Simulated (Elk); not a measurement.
# SmO (Fm-3m): Kerr rotation and ellipticity

```xyz
2
Lattice="0.0000 2.5160 2.5160 2.5160 0.0000 2.5160 2.5160 2.5160 0.0000" Properties=species:S:1:pos:R:3 pbc="T T T"
Sm    0.0000    0.0000    0.0000
O     2.5160    2.5160    2.5160
```

Geometry: a structure as deposited in COD; nothing is relaxed.

Functional, mesh and filling: PBE, 12×12×12 k mesh, Fermi–Dirac smearing of 0.08 eV. Elk is version 11.2.3 with local patches, all-electron APW+lo. Site moments are integrated in spheres about the atoms. Seed fields start moments on Sm1↑.

Spin–orbit coupling is on, with moments along z. The ground state is converged again, to looser thresholds, on a 17×17×17 mesh, where the moments are read and the optical conductivity of independent particles is summed with a Lorentzian width of 0.2 eV and a Drude term of the same width. θ + iε = −σxy/(σxx √(1 + 4πiσxx/ω)) for light along z, polarised along x, and the spin magnetisation along +z, which has the majority spins' angular momentum along −z.

```tsv
ħω (eV)	rotation θ (°)	ellipticity ε (°)	Re σxx (10¹⁵ s⁻¹)	ω Im σxy (10³⁰ s⁻²)
0.40	-1.051	+1.680	1.95	+0.166
0.70	-3.105	+1.299	1.71	+0.373
1.00	-4.056	-0.632	1.64	+0.607
1.30	-2.634	-2.603	1.84	+0.798
1.60	-1.603	-2.040	2.42	+0.913
1.90	-1.458	-2.262	1.92	+0.622
2.20	-1.197	-2.517	1.55	+0.423
2.49	-0.058	-3.221	1.25	+0.165
2.79	+1.010	-2.241	1.02	+0.018
3.09	-0.006	-1.929	0.87	+0.171
3.39	+2.112	-2.416	0.83	+0.256
3.69	+2.678	-0.477	0.83	+0.149
3.99	+1.097	+1.229	0.87	-0.146
4.29	+0.003	+0.489	1.00	-0.133
4.59	-0.275	-0.082	1.21	-0.025
4.89	-0.114	-0.238	1.40	+0.083
5.19	+0.012	-0.453	1.54	+0.245
5.49	+0.033	-0.498	1.68	+0.314
5.79	+0.243	-0.519	1.76	+0.432
6.09	+0.200	-0.587	1.89	+0.528
6.39	+0.554	-0.343	2.03	+0.555
6.68	+0.392	-0.257	2.31	+0.493
6.98	+0.378	+0.066	2.72	+0.109
```

Q: What spin and orbital moments go with this spectrum?

A: Site moments (μB): Sm1 5.66, O2 -0.10. Cell moment 5.85 μB. Orbital moments in the spheres (μB, signed like the spin moments): Sm1 -1.394, O2 +0.005.

Elk makes no search for lower states. An unnamed-code run of the same cell ends with similar spin moments, but no second code checked the orbital moments or the optical spectrum, which moves with the basis, the empty states and the mesh. Without U a semilocal functional puts the f levels too near the Fermi level, which can change moments and the order of magnetic states; site and cell moments are spin moments. With open f shells a run can end in a state that isn't the lowest. Elk adds the coupling by second variation, which makes splittings of heavy p states low. The state reached may lie above the lowest one, so it isn't offered as the ground state. None of this fixes the real material's magnetic order: only patterns that fit the cell were computed, at zero temperature, with a functional that can overstate moments.

The Elk run behind this (2 atoms in its input, 3 SCF iterations) took 8 min on 2 threads of Arm Neoverse V1. The command was `OMP_NUM_THREADS=2 elk`. The host was shared, so the time is rough.
